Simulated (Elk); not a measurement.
Input of an Elk 11.2.3 (patched build) run:

File elk_wannier.in:

```
tasks
  550

xctype
  22

rgkmax
  8.0

gmaxvr
  14.0

lmaxapw
  9

lmaxo
  8

nrmtscf
  1.5

nempty
  14

epspot
  1e-06

epsengy
  1e-05

maxscl
  120

stype
  3

swidth
  0.001837466

tshift
  .false.

seedname
  wannier

idxw90
  10-13

projw90
  .true.

lprojw90
  2 0 1 -1 -1

num_iter
  1500

dis_num_iter
  600

xlwin
  conv_tol = 1e-9
  conv_window = 4
  num_print_cycles = 50

sppath
  './'

avec
  0.00000000000 5.48020576141 5.48020576141
  5.48020576141 0.00000000000 5.48020576141
  5.48020576141 5.48020576141 0.00000000000

atoms
  2
  'Sn.in'
  1
  0.5000000000 0.5000000000 0.5000000000   0.000 0.000 0.000
  'S.in'
  1
  0.0000000000 0.0000000000 0.0000000000   0.000 0.000 0.000

ngridk
  6 6 6
```

Contents of Sn.in:

```
 'Sn'                                       : spsymb
 'tin'                                      : spname
  -50.0000                                  : spzn
   216395.0922                              : spmass
  0.282843E-06    2.6000    49.2770    600    : rminsp, rmt, rmaxsp, nrmt
  17                                        : nstsp
   1   0   1   2.00000  T                   : nsp, lsp, ksp, occsp, spcore
   2   0   1   2.00000  T
   2   1   1   2.00000  T
   2   1   2   4.00000  T
   3   0   1   2.00000  T
   3   1   1   2.00000  T
   3   1   2   4.00000  T
   3   2   2   4.00000  T
   3   2   3   6.00000  T
   4   0   1   2.00000  T
   4   1   1   2.00000  F
   4   1   2   4.00000  F
   4   2   2   4.00000  F
   4   2   3   6.00000  F
   5   0   1   2.00000  F
   5   1   1   1.00000  F
   5   1   2   1.00000  F
   1                                        : apword
    0.1500   0  F                           : apwe0, apwdm, apwve
   0                                        : nlx
   5                                        : nlorb
   0   2                                    : lorbl, lorbord
    0.1500   0  F                           : lorbe0, lorbdm, lorbve
    0.1500   1  F
   1   2                                    : lorbl, lorbord
    0.1500   0  F                           : lorbe0, lorbdm, lorbve
    0.1500   1  F
   2   2                                    : lorbl, lorbord
    0.1500   0  F                           : lorbe0, lorbdm, lorbve
    0.1500   1  F
   1   2                                    : lorbl, lorbord
    0.1500   0  F                           : lorbe0, lorbdm, lorbve
   -3.1993   0  T
   2   2                                    : lorbl, lorbord
    0.1500   0  F                           : lorbe0, lorbdm, lorbve
   -0.9327   0  T
```

File S.in:

```
 'S'                                        : spsymb
 'sulphur'                                  : spname
  -16.0000                                  : spzn
   58450.91931                              : spmass
  0.500000E-06    2.2000    35.5775    400    : rminsp, rmt, rmaxsp, nrmt
   7                                        : nstsp
   1   0   1   2.00000  T                   : nsp, lsp, ksp, occsp, spcore
   2   0   1   2.00000  T
   2   1   1   2.00000  T
   2   1   2   4.00000  T
   3   0   1   2.00000  F
   3   1   1   2.00000  F
   3   1   2   2.00000  F
   1                                        : apword
    0.1500   0  F                           : apwe0, apwdm, apwve
   0                                        : nlx
  4    : nlorb
   0   2                                    : lorbl, lorbord
    0.1500   0  F                           : lorbe0, lorbdm, lorbve
    0.1500   1  F
   1   2                                    : lorbl, lorbord
    0.1500   0  F                           : lorbe0, lorbdm, lorbve
    0.1500   1  F
   0   2                                    : lorbl, lorbord
    0.1500   0  F                           : lorbe0, lorbdm, lorbve
   -0.6346   0  T
   2   2
    0.3000   0  F
    0.3000   1  F
```

File elk_ground_state.in:

```
tasks
  0

xctype
  22

rgkmax
  8.0

gmaxvr
  14.0

lmaxapw
  9

lmaxo
  8

nrmtscf
  1.5

nempty
  14

epspot
  1e-06

epsengy
  1e-05

maxscl
  120

stype
  3

swidth
  0.001837466

tshift
  .false.

sppath
  './'

avec
  0.00000000000 5.48020576141 5.48020576141
  5.48020576141 0.00000000000 5.48020576141
  5.48020576141 5.48020576141 0.00000000000

atoms
  2
  'Sn.in'
  1
  0.5000000000 0.5000000000 0.5000000000   0.000 0.000 0.000
  'S.in'
  1
  0.0000000000 0.0000000000 0.0000000000   0.000 0.000 0.000

ngridk
  6 6 6
```

Contents of wannier.win:

```
length_unit = bohr
num_wann =         4
num_bands =        4
num_iter =     1500
dis_num_iter =      600

trial_step =   0.1000000000E-02

begin unit_cell_cart
bohr
   0.000000000       5.480205761       5.480205761    
   5.480205761       0.000000000       5.480205761    
   5.480205761       5.480205761       0.000000000    
end unit_cell_cart

begin atoms_frac
 Sn  0.5000000000      0.5000000000      0.5000000000    
 S   0.000000000       0.000000000       0.000000000    
end atoms_frac

begin projections
 S:l=0;l=1
end projections

mp_grid =      6     6     6

begin kpoints
   0.000000000       0.000000000       0.000000000    
  0.1666666667       0.000000000       0.000000000    
  0.3333333333       0.000000000       0.000000000    
  0.5000000000       0.000000000       0.000000000    
  0.1666666667      0.1666666667       0.000000000    
  0.3333333333      0.1666666667       0.000000000    
[... 208 lines left out ...]
  0.8333333333       0.000000000       0.000000000    
  0.6666666667       0.000000000       0.000000000    
end kpoints

  conv_tol = 1e-9
  conv_window = 4
  num_print_cycles = 50
```

Potentials or basis: APW+lo.

Launch:

```sh
$ export OMP_NUM_THREADS=2; cp elk_ground_state.in elk.in; elk; cp elk_wannier.in elk.in; elk; wannier90.x wannier
```

(1) What does it give for the total Wannier spread?

(2) Estimate the band gap on the k mesh.

Answers

(1) 31.97 Å² over 4 functions.

(2) 0.71 eV, direct.

Caveat: spin-orbit coupling is left out, which moves the levels of the heavy elements.

The Elk run behind this (2 atoms in its input) took 35 s on 2 threads of Arm Neoverse V2. The host was shared with other jobs, which can slow a run.
